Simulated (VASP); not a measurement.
Crystal: FeSi2 (Linzhiite).

```xyz
3
Lattice="2.6840 0.0000 0.0000 0.0000 2.6840 0.0000 0.0000 0.0000 5.1280" Properties=species:S:1:pos:R:3 pbc="T T T"
Fe    0.0000    0.0000    0.0000
Si    1.3420    1.3420    1.3846
Si    1.3420    1.3420    3.7434
```

- Program: VASP 6.6.1
- Task: relaxation of cell and atoms
- Functional: RPBE
- Potentials or basis: VASP PAW PBE potentials, release 64 (Fe, Si)
- Cutoff: 600 eV
- k mesh: 14 × 14 × 8
- Occupations: methfessel-paxton, width 0.1 eV
- Spin: no spin polarisation

At the start: pressure 6.4 GPa; volume 12.31 Å³/atom.

Task: Where does the relaxation end?

Result: Over 6 steps the energy falls by 10.3 meV/atom and the volume is 12.69 Å³/atom (+3.0 %); space group P4/mmm (No. 123, to 0.05 Å).

Step by step:
| step | energy change (eV) | largest force (eV/Å) | pressure (GPa) | volume (Å³) |
| --- | --- | --- | --- | --- |
| 1 | 0.0000 | 0.5979 | 6.40 | 36.94 |
| 2 | 0.0130 | 0.5612 | -6.96 | 39.64 |
| 3 | -0.0307 | 0.0331 | -0.18 | 38.13 |
| 4 | -0.0307 | 0.0438 | -0.12 | 38.10 |
| 5 | -0.0309 | 0.0200 | 0.17 | 38.04 |
| 6 | -0.0309 | 0.0007 | 0.06 | 38.06 |

Final structure:
```cif
data_structure
_symmetry_space_group_name_H-M 'P 1'
_symmetry_Int_Tables_number 1
_cell_length_a 2.7153
_cell_length_b 2.7153
_cell_length_c 5.1629
_cell_angle_alpha 90.000
_cell_angle_beta 90.000
_cell_angle_gamma 90.000
_cell_volume 38.06
loop_
_atom_site_label
_atom_site_type_symbol
_atom_site_fract_x
_atom_site_fract_y
_atom_site_fract_z
_atom_site_occupancy
Fe1 Fe 0.00000 0.00000 0.00000 1
Si1 Si 0.50000 0.50000 0.27275 1
Si2 Si 0.50000 0.50000 0.72725 1
```

Caveat: the PAW data sets were made with another functional, which shifts forces and pressure a little.

Timing: the RPBE cell relaxation behind this (3 atoms in its input) took 3.7 min (wall time) on one MPI rank of Intel Xeon Platinum 8259CL (Skylake/Cascade Lake). The command was `mpirun -np 1 vasp_std > vasp.out`. The host was shared with other jobs.
